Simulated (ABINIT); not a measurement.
The system is ZnSnO3.

```
Sn Zn O
1.0
     2.67545    1.54467    4.74148
    -2.67545    1.54467    4.74148
     0.00000   -3.08934    4.74148
Sn Zn O
2 2 6
Direct
  0.50184 0.50184 0.50184
  0.00184 0.00184 0.00184
  0.78407 0.78407 0.78407
  0.28407 0.28407 0.28407
  0.39277 0.10711 0.71281
  0.71281 0.39277 0.10711
  0.10711 0.71281 0.39277
  0.21281 0.60711 0.89277
  0.60711 0.89277 0.21281
  0.89277 0.21281 0.60711
```

The cell comes from a database or a generator and needn't be the stable form of this composition.

Base run:

```yaml
Program: ABINIT 10.8.3 (patched build)
Functional: PBE
Potentials_or_basis: JTH PAW PBE v2.0
Cutoff: 626 eV
k_mesh: 6 × 6 × 6
Occupations: fermi-dirac, width 0.05 eV
Spin: no spin polarisation
```

Its results: band gap on the k mesh 1.05 eV, direct; pressure -1.5 GPa; largest force 0.049 eV/Å.

Task: The run is repeated on the same cell with these changes: functional from PBE to LDA; potentials or basis from JTH PAW PBE v2.0 to JTH PAW LDA v2.0. What comes out?

Result: Band gap on the k mesh 0.97 eV, direct; pressure -13.1 GPa; largest force 0.103 eV/Å.

Caveats: spin-orbit coupling is left out, which moves the levels of the heavy elements; the atomic spheres overlap.

Wall-clock times with 10 atoms in the input: LDA band structure, 27 min; PBE band structure, 39 min. They ran on one thread of Arm Neoverse V2. Launch command: `abinit run.abi > log 2>&1`. This isn't a like-for-like benchmark. The hosts were shared with other jobs.
